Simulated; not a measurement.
# SrTiO₃ and a variant

Base: an entry of the Crystallography Open Database (COD) whose atoms were relaxed with PBE, the cell held.

```
Sr Ti O
1.0
    -2.75550    2.75550    3.89800
     2.75550   -2.75550    3.89800
     2.75550    2.75550   -3.89800
Sr Ti O
2 2 6
Direct
  0.75000 0.25000 0.50000
  0.25000 0.75000 0.50000
  0.00000 0.00000 0.00000
  0.50000 0.50000 0.00000
  0.25000 0.25000 0.00000
  0.75000 0.75000 0.00000
  0.72832 0.22832 0.95665
  0.22832 0.27168 0.50000
  0.27168 0.77168 0.04335
  0.77168 0.72832 0.50000
```

Atom numbers follow the list; atoms alike are taken as one site, whose name carries the number of the first.

The numbers come from a DFT calculation (PBE, plane waves and PAW, scalar-relativistic, 420 eV cutoff, Γ-centred 8×8×8 k-points, Fermi–Dirac smearing 0.02 eV).

(1) Variant: z stretched by 1 %, ions relaxed. What happens to the gradients (10²¹ V/m²)?

## Answers

(1) 

| site | atoms | V_zz base | η base | V_zz variant | η variant |
| --- | --- | --- | --- | --- | --- |
| Sr | 1, 2 | -1.43 | 0.00 | -1.25 | 0.00 |
| Ti | 3, 4 | -0.31 | 0.00 | 0.70 | 0.00 |
| O5 | 5, 6 | 1.21 | 0.00 | 1.59 | 0.00 |
| O7 | 7, 8, 9, 10 | 1.45 | 0.03 | 1.40 | 0.21 |

The largest change of V_zz is on Ti, from -0.31 to 0.70. In per cent, |V_zz| changes by -13 on Sr, -3 to +31 on O (all sites that start above 0.5). Where |V_zz| stays above 0.1, η moves most on O7, from 0.03 to 0.21. V_zz changes sign on Ti (same axis).

Without spin–orbit coupling (the program notes it for Sr) the gradients can shift by some per cent, and by up to a factor of two, as the program warns.
For the base: At this cell the PBE pressure is 5 GPa, so with PBE the cell would grow if it were relaxed.

Of two timed runs behind this (inputs of 10 atoms), the shorter needed 4.1 s of wall time and the longer 11 s, on 4 threads of AMD EPYC 9R45 (Zen 5). Launch command: `dft run input.yaml --threads 4 --pin off --max-ram 8192MiB --backend cpu --events-out ev --progress --plain --runs-dir out`. The hosts were shared, and the program was a development build.
